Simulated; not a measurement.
# CdBr2: a single-point run

The task is a single-point run on CdBr2. The structure is shown as the input types it.

The COD entry's cell or inner coordinates are ideal or old and differ from later refinements, so a difference from it is no clean test against experiment.

Method: density functional or hybrid calculation with the settings of its input, plane waves (as first typed).

3 further runs of the same task are left out: 3 that didn't finish.

**1. The starting structure**

Symmetry: R-3m, No. 166, trigonal system. Conventional cell: a = 3.981 Å, b = 3.981 Å, c = 18.848 Å, α = 90.00°, β = 90.00°, γ = 120.00°. Cd (site symmetry -3m) is surrounded by 6 Br at 2.78 Å. Around Br (site symmetry 3m) lie 3 Cd at 2.78 Å.

Structure file:

```xyz
3
Lattice="1.9905 1.1492 6.2828 -1.9905 1.1492 6.2828 0.0000 -2.2985 6.2828" Properties=species:S:1:pos:R:3 pbc="T T T"
Cd    0.0000    0.0000    0.0000
Br    0.0000    0.0000    4.7168
Br    0.0000    0.0000   14.1316
```

**2. The calculation**

File input.yaml:

```yaml
crystal:
  lattice:
    - [1.9905408214, 1.149239279, 6.282793985]
    - [-1.9905408214, 1.149239279, 6.282793985]
    - [0.0, -2.2984785581, 6.282793985]
  atoms:
    - { symbol: Cd, position: [0.0, 0.0, 0.0] }
    - { symbol: Br, position: [0.250247775, 0.250247775, 0.250247775] }
    - { symbol: Br, position: [0.749752225, 0.749752225, 0.749752225] }
kpoints:
  mp_grid: { grid: [6, 6, 6] }
hamiltonian:
  xc: r2scan
scf:
  occupations: { method: fixed }
  n_extra_bands: 4
  max_iter: 50
output:
  forces: true
  stress: true
  eigenvalues: true
basis:
  ecutrho_ratio: 1
```

Launch:

```console
dft run input.yaml --threads 4 --pin off --max-ram 3686MiB --backend cpu --events-out ev --progress --plain --runs-dir out
```

What happens when this is run?

This run ends as converged, with warnings (cutoff below recommended). Its log warns: «basis.ecutrho_ratio = 1 (ecutrho = 500 eV) is below the records' recommended 2000 eV»

In the input, basis.ecutrho_ratio is 1. The grid or cutoff for the density and potential is too coarse for the wavefunction basis: a density holds Fourier components up to twice the waves' wavevector.

The test: delete basis.ecutrho_ratio (the default then holds).

Timing: of two timed runs behind this (inputs of 3 atoms), the shorter needed 4.3 s of wall time and the longer 4.7 s, on 4 threads (processor not recorded). Of these: r2SCAN single point, 4.3 s. The program was a development build.
